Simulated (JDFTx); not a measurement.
Crystal: TlBr.

```xyz
2
Lattice="3.9800 0.0000 0.0000 0.0000 3.9800 0.0000 0.0000 0.0000 3.9800" Properties=species:S:1:pos:R:3 pbc="T T T"
Tl    0.0000    0.0000    0.0000
Br    1.9900    1.9900    1.9900
```

Base run:

```yaml
Program: JDFTx 1.7.0 (patched build)
Functional: PBEsol
Potentials_or_basis: PseudoDojo-SR-PBEsol-0.4.1-standard with smoothed tails
Cutoff: 844 eV
Density_cutoff: 6748 eV
k_mesh: 7 × 7 × 7
Occupations: fermi-dirac, width 0.05 eV
Spin: no spin polarisation
```

Its results: band gap on the k mesh 2.19 eV, direct; pressure -1.2 GPa.

Task: The run is repeated on the same cell with these changes: functional from PBEsol to LDA; potentials or basis from PseudoDojo-SR-PBEsol-0.4.1-standard with smoothed tails to PseudoDojo-SR-LDA-0.4.1-standard with smoothed tails. What comes out?

Result: Band gap on the k mesh 2.14 eV, direct; pressure -2.8 GPa.

Caveats: the empty levels aren't tightly converged; spin-orbit coupling is left out, which as a rule narrows the gap of such compounds by several tenths of an eV; an odd mesh through Γ misses points on the zone boundary, where band edges often lie.

Wall time of the runs with 2 atoms in the input: LDA single point, 40 s on one thread of Intel Xeon Platinum 8488C (Sapphire Rapids); PBEsol single point, 45 s on one thread of Arm Neoverse V1. Launch command: `jdftx -c 1 -i TlBr.in -o TlBr.out`. Each time covers all that its run computed. The hosts were shared, so the times are rough.
